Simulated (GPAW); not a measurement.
Input of a GPAW 26.7.0 run:

File run.py:

```python
from ase.dft.bandgap import bandgap
from ase.io import read, write
from ase.units import GPa
from gpaw import GPAW, PW, setup_paths

setup_paths.insert(0, '.')

atoms = read('SiC.cif')

calc = GPAW(mode=PW(800),
            xc='BLYP',
            kpts={'size': (10, 10, 10), 'gamma': True},
            occupations={'name': 'fermi-dirac', 'width': 0.05},
            nbands=11,
            convergence={'density': 1e-05, 'energy': 1e-05},
            eigensolver='davidson',
            maxiter=150,
            txt='gpaw.txt')
atoms.calc = calc
energy = atoms.get_potential_energy()
forces = atoms.get_forces()
stress = atoms.get_stress()
calc.write('gs.gpw')
write('result.traj', atoms)
print(f'Energy: {energy:.6f} eV')
print('Forces (eV/A):')
print(forces.round(4))
print('Stress (GPa):', (stress / GPa).round(3))
print('Fermi level:', round(calc.get_fermi_level(), 4), 'eV')
print(f'Gap: {bandgap(calc)[0]:.4f} eV, direct: {bandgap(calc, direct=True)[0]:.4f} eV')

path = atoms.cell.bandpath('GXWKGLUWLK,UX', npoints=60, eps=1e-4)
bs_calc = calc.fixed_density(kpts=path, symmetry='off', nbands=19,
                             convergence={'bands': 'CBM+6.0', 'eigenstates': 1e-6}, txt='bands.txt')
bs = bs_calc.band_structure()
bs.write('bs.json')
print(f'Gap on the path: {bandgap(bs_calc)[0]:.4f} eV')
```

Contents of SiC.cif:

```cif
data_SiC
_cell_length_a 3.08157135
_cell_length_b 3.08157135
_cell_length_c 3.08157135
_cell_angle_alpha 60.00000000
_cell_angle_beta 60.00000000
_cell_angle_gamma 60.00000000
_space_group_name_H-M_alt 'P1'
_space_group_name_Hall 'P 1'
_space_group_IT_number 1
loop_
_space_group_symop_operation_xyz
'x,y,z'
loop_
_atom_site_label
_atom_site_type_symbol
_atom_site_symmetry_multiplicity
_atom_site_Wyckoff_symbol
_atom_site_fract_x
_atom_site_fract_y
_atom_site_fract_z
_atom_site_occupancy
Si1 Si 1 a 0.0000000000 0.0000000000 0.0000000000 1
C1 C 1 a 0.7500000000 0.7500000000 0.7500000000 1
```

Potentials or basis: PAW data sets generated in the run's folder for this functional, pw.

Command:

```console
$ gpaw-setup -f BLYP C Si
$ OMP_NUM_THREADS=1 python run.py
```

(1) What does it give for the band gap on the k mesh?

(2) Predict the pressure.

(3) Estimate the band gap along the path.

Results:

(1) 1.70 eV, indirect (least direct gap 4.82 eV).

(2) 8.7 GPa.

(3) 1.70 eV, indirect (least direct gap 4.82 eV).

**Experimental background.**

“Insight into the structural, elastic and electronic properties of a new orthorhombic 6O-SiC polytype”, 2020, pmc:7200658 quotes, for a bulk crystal of SiC: band gap 2.4 eV (indirect).

Measured gap of SiC: 2.4 eV (indirect; quoted in “Insight into the structural, elastic and electronic properties of a new orthorhombic 6O-SiC polytype”, 2020, pmc:7200658). This calculation gives 1.70 eV (-0.70 eV). The value is that of BLYP, without temperature or zero-point motion. Semilocal functionals fall short of measured gaps as a rule.

Run time: the BLYP band structure behind this (2 atoms in its input) took 39 s of wall time on one thread of Arm Neoverse N1. The host was shared with other jobs, which can slow a run.
